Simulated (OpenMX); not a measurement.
Here is an OpenMX 3.8.5 calculation.

Bi2Te2Se.dat

```
System.CurrrentDirectory             ./
System.Name                          Bi2Te2Se
DATA.PATH                            ./DFT_DATA13
level.of.stdout                      1
level.of.fileout                     1
Species.Number                       3
<Definition.of.Atomic.Species
  Bi  Bi8.0-s3p2d2f1         Bi_PBE13
  Te  Te7.0-s3p2d2f1         Te_PBE13
  Se  Se7.0-s3p2d2           Se_PBE13
Definition.of.Atomic.Species>

Atoms.Number                         5
Atoms.SpeciesAndCoordinates.Unit     FRAC
<Atoms.SpeciesAndCoordinates
    1  Bi    0.3989950000    0.3906490000    0.3855170000   7.500  7.500
    2  Bi    0.6145010000    0.6072130000    0.5992070000   7.500  7.500
    3  Te    0.7805280000    0.7769870000    0.7855530000   8.000  8.000
    4  Te    0.2121070000    0.2236630000    0.2210960000   8.000  8.000
    5  Se   -0.0053750000   -0.0001770000    0.0080720000   3.000  3.000
Atoms.SpeciesAndCoordinates>

Atoms.UnitVectors.Unit               Ang
<Atoms.UnitVectors
     2.1609687617    1.2476358963   10.5855712543
    -2.1609687617    1.2476358963   10.5855712543
     0.0000000000   -2.4952717926   10.5855712543
Atoms.UnitVectors>

scf.XcType                           GGA-PBE
scf.SpinPolarization                 off
scf.ElectronicTemperature            580.226
scf.energycutoff                     500.0
scf.maxIter                          100
scf.EigenvalueSolver                 band
scf.Kgrid                            7 7 7
scf.Mixing.Type                      rmm-diisk
scf.Init.Mixing.Weight               0.05
scf.Min.Mixing.Weight                0.001
scf.Max.Mixing.Weight                0.3
scf.Mixing.History                   25
scf.Mixing.StartPulay                8
scf.criterion                        1.0e-8
scf.stress.tensor                    on
MD.Type                              nomd
```

Potentials or basis: OpenMX 2013 PBE set, Bi8.0-s3p2d2f1, Te7.0-s3p2d2f1, Se7.0-s3p2d2, grid cutoff 500 Ry.

The run is started by

```console
$ openmx Bi2Te2Se.dat -nt 1 > Bi2Te2Se.std
```

Predict the Mulliken charges.

Bi +0.35, +0.36; Te -0.29, -0.28; Se -0.14 e.

What does it give for the band gap on the k mesh?

0.41 eV, direct.

Predict the pressure.

4.7 GPa.

Caveat: the real-space grid is too coarse here: the forces don't sum to zero and aren't listed, and the energy moves when atoms move against the grid; spin-orbit coupling is left out, which as a rule narrows the gap of such compounds by several tenths of an eV; an odd mesh through Γ misses points on the zone boundary, where band edges often lie; the basis of atomic orbitals isn't converged, which shifts pressures, moduli and gaps.

Timing: the PBE single point behind this (5 atoms in its input) took 5 min of wall time on one thread of Arm Neoverse V1. The host was shared with other jobs.
